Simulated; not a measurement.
**LaSb under changes of volume**

One of the cells (34.170 Å³/atom); the others are scaled copies at fixed shape and fractional positions:

```
La Sb
1.0
     0.00000    3.24500    3.24500
     3.24500    0.00000    3.24500
     3.24500    3.24500    0.00000
La Sb
1 1
Direct
  0.00000 0.00000 0.00000
  0.50000 0.50000 0.50000
```

| Property | Result |
| --- | --- |
| Program | unnamed code |
| Functional | PBE |
| Potentials or basis | built-in PAW |
| Cutoff | 420 eV (not typed: the program's choice for these potentials) |
| k mesh | 7 × 7 × 7 |
| Occupations | fermi-dirac, width 0.05 eV |
| Spin | no spin polarisation |

```tsv
volume (Å³/atom)	energy over the lowest point (meV/atom)	pressure (GPa)
32.120	?	?
32.803	27.60	4.1
33.487	13.04	2.7
34.170	4.03	1.5
34.853	0.00	0.4
35.537	0.44	-0.6
36.220	4.94	-1.5
```

What does the run at 32.120 Å³/atom give?

Energy over the lowest point 48.29 meV/atom; pressure 5.6 GPa.

Worked out: A Birch-Murnaghan fit of order 3 (a polynomial in V^(-2/3)) to the other rows has its minimum at 35.12 Å³/atom with B0 = V·E''(V) = 52 GPa and B' = 4.3. It gives 48.28 meV/atom at 32.120 Å³/atom, against the run's 48.29, and -dE/dV = 5.6 GPa, against 5.6.

Energies are extrapolated to zero smearing.

Timing: 7 timed runs behind this (PBE single point; inputs of 2 atoms) took 1.4 to 2.2 s of wall time each (median 1.7 s), on one thread of Intel Xeon at 2.3 GHz. Launch command: `dft run input.yaml --threads 1 --pin off --max-ram 3584MiB --backend cpu --events-out ev --progress --plain --runs-dir out`. The hosts were shared with other jobs. The program was a development build.
